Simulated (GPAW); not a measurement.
Wanted: an ASE script for a GPAW 26.7.0 run.

| Property | Result |
| --- | --- |
| Task | equation of state |
| Functional | PBE |
| Potentials or basis | PAW data sets generated in the run's folder for this functional |
| Cutoff | 600 eV |
| Basis | pw |
| k mesh | 6 × 6 × 3 |
| Occupations | fermi-dirac, width 0.05 eV |
| Spin | no spin polarisation |
| Maxiter | 150 |
| Eos scales | [0.94, 0.96, 0.98, 1.0, 1.02, 1.04, 1.06] |

The structure of GaAs lies in GaAs.cif:

```cif
data_GaAs
_cell_length_a 3.99359044
_cell_length_b 3.99359044
_cell_length_c 6.58610919
_cell_angle_alpha 90.00000000
_cell_angle_beta 90.00000000
_cell_angle_gamma 120.00000000
_space_group_name_H-M_alt 'P1'
_space_group_name_Hall 'P 1'
_space_group_IT_number 1
loop_
_space_group_symop_operation_xyz
'x,y,z'
loop_
_atom_site_label
_atom_site_type_symbol
_atom_site_symmetry_multiplicity
_atom_site_Wyckoff_symbol
_atom_site_fract_x
_atom_site_fract_y
_atom_site_fract_z
_atom_site_occupancy
As1 As 1 a 0.6666666667 0.3333333333 0.8740159000 1
As2 As 1 a 0.3333333333 0.6666666667 0.3740159000 1
Ga1 Ga 1 a 0.6666666667 0.3333333333 0.4999841000 1
Ga2 Ga 1 a 0.3333333333 0.6666666667 0.9999841000 1
```

Measurements of this composition are mostly on another form, of space group No. 216.

These files were run (other wordings do the same):

run.py

```python
from ase.eos import EquationOfState
from ase.io import Trajectory, read
from ase.units import GPa
from gpaw import GPAW, PW, setup_paths

setup_paths.insert(0, '.')

atoms = read('GaAs.cif')

traj = Trajectory('eos.traj', 'w')
volumes, energies = [], []
for x in [0.94, 0.96, 0.98, 1.0, 1.02, 1.04, 1.06]:
    a = atoms.copy()
    a.set_cell(atoms.cell * x**(1 / 3), scale_atoms=True)
    calc = GPAW(mode=PW(600),
                xc='PBE',
                kpts={'size': (6, 6, 3), 'gamma': True},
                occupations={'name': 'fermi-dirac', 'width': 0.05},
                nbands=18,
                convergence={'density': 1e-05, 'energy': 1e-05},
                maxiter=150,
                txt=f'eos-{x:.2f}.txt')
    a.calc = calc
    energies.append(a.get_potential_energy(force_consistent=True))
    volumes.append(a.get_volume())
    p = -a.get_stress()[:3].mean() / GPa
    calc.write(f'eos-{x:.2f}.gpw')
    traj.write(a)
    print(f'{x:.2f} {volumes[-1]:10.4f} A^3 {energies[-1]:14.6f} eV {p:9.3f} GPa', flush=True)

v0, e0, B = EquationOfState(volumes, energies, eos='birchmurnaghan').fit()
print(f'V0 = {v0:.4f} A^3, E0 = {e0:.6f} eV, B0 = {B / GPa:.2f} GPa')
```

Potentials or basis: PAW data sets generated in the run's folder for this functional, pw.

Run with:

```console
$ gpaw-setup -f PBE As Ga
$ OMP_NUM_THREADS=1 python run.py
```

It gave:

| Property | Result |
| --- | --- |
| Equilibrium volume | 24.00 Å³/atom |
| Bulk modulus at fixed shape and positions | 61 GPa |
| Pressure derivative of the bulk modulus | 5.0 |

Caveat: the cell was scaled at fixed shape and fractional positions, which overstates the stiffness of a crystal with free parameters, most of all of layers and chains.

Run time: 2.1 min on 1 thread of Arm Neoverse V1, on a shared host, peak memory 0.34 GiB.
